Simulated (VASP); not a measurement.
Crystal: MgNi3C.

```xyz
5
Lattice="3.8089 0.0000 0.0000 0.0000 3.8089 0.0000 0.0000 0.0000 3.8089" Properties=species:S:1:pos:R:3 pbc="T T T"
Ni    1.9044    1.9044    0.0000
Ni    1.9044    0.0000    1.9044
Ni    0.0000    1.9044    1.9044
Mg    0.0000    0.0000    0.0000
C     1.9044    1.9044    1.9044
```

```yaml
Program: VASP 6.6.1
Task: single point
Functional: PBE
Potentials_or_basis: VASP PAW PBE potentials, release 64 (Ni, Mg, C)
Cutoff: 520 eV
k_mesh: 7 × 7 × 7
Occupations: fermi-dirac, width 0.05 eV
Spin: collinear spin, ferromagnetic start
Starting_moments: "[1.0, 1.0, 1.0, 0.0, 0.0] μB"
```

On this cell: pressure 1.5 GPa; largest force zero by symmetry; net moment 0.00 μB per cell; band gap on the k mesh none (metal or under the smearing width).

The same run follows on a disturbed copy (atoms moved at random, drawn with an rms of 0.05 Å):

```xyz
5
Lattice="3.8089 0.0000 0.0000 0.0000 3.8089 0.0000 0.0000 0.0000 3.8089" Properties=species:S:1:pos:R:3 pbc="T T T"
Ni    1.9363    1.8977   -0.0656
Ni    1.9277    0.0164    1.9299
Ni    0.0254    1.8956    1.9313
Mg   -0.0046    0.0054    0.0111
C     1.8687    1.9178    1.8994
```

Problem. What changes?

Solution. The energy (extrapolated to zero smearing) moves by +13.1 meV/atom; pressure 2.2 GPa; largest force 1.134 eV/Å; net moment 0.00 μB per cell; band gap on the k mesh none (metal or under the smearing width).

Forces on the atoms (eV/Å):
```
Ni  -0.093  0.073  1.127
Ni  -0.044 -0.137 -0.213
Ni  -0.768  0.082 -0.219
Mg   0.170 -0.073  0.087
C    0.735  0.054 -0.783
```

Stress tensor (GPa, compression positive):
```
2.50 0.03 0.10
0.03 1.59 0.05
0.10 0.05 2.50
```

Timing: of two timed runs behind this (PBE single point; inputs of 5 atoms), the shorter took 50 s of wall time and the longer 6.9 min, on one MPI rank of Intel Xeon Platinum 8559C (Emerald Rapids). Launch command: `mpirun -np 1 vasp_std > vasp.out`. The hosts were shared with other jobs, which can slow a run.
